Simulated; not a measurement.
Ti2AlC:

```
Ti Al C
1.0
     3.05745    0.00000    0.00000
    -1.52872    2.64783    0.00000
     0.00000    0.00000   13.68598
Ti Al C
4 2 2
Cartesian
  0.0000 1.7652 5.6932
  1.5287 0.8826 12.5362
  1.5287 0.8826 7.9928
  0.0000 1.7652 1.1498
  1.5287 0.8826 3.4215
  0.0000 1.7652 10.2645
  0.0000 0.0000 6.8430
  0.0000 0.0000 0.0000
```

The cell comes from a database or a generator and needn't be the stable form of this composition.

Base run:

| Item | Value |
| --- | --- |
| Program | unnamed code |
| Functional | PBEsol |
| Potentials or basis | built-in PAW |
| Cutoff | 420 eV (not typed: the program's choice for these potentials) |
| k mesh | 10 × 10 × 2 |
| Occupations | fermi-dirac, width 0.05 eV |
| Spin | no spin polarisation |
| Hubbard terms | Ti d U = 6 eV |

Its results: band gap on the k mesh none (metal or under the smearing width); pressure 2.7 GPa; largest force 0.408 eV/Å.

The run is repeated on the same cell with these changes: hubbard terms from Ti d U = 6 eV to Ti d U = 3 eV. What comes out?

Band gap on the k mesh none (metal or under the smearing width); pressure -0.6 GPa; largest force 0.049 eV/Å.

Caveats: U without spin polarisation on a metal has little footing; the PAW data sets come from PBE, with cores solved anew for the run's functional, which leaves a small shift of forces and pressure; the U is typed as a test and isn't derived for this compound; the density of states is complete only up to the lowest level of the last band computed.

Of two timed runs behind this (inputs of 8 atoms), the shorter took 9 s of wall time and the longer 9.2 s, on 4 threads of Arm Neoverse V1. Launch command: `dft run input.yaml --threads 4 --pin off --max-ram 11264MiB --backend cpu --events-out ev --progress --plain --runs-dir out`. The hosts were shared, so the times are rough. The program was a development build.
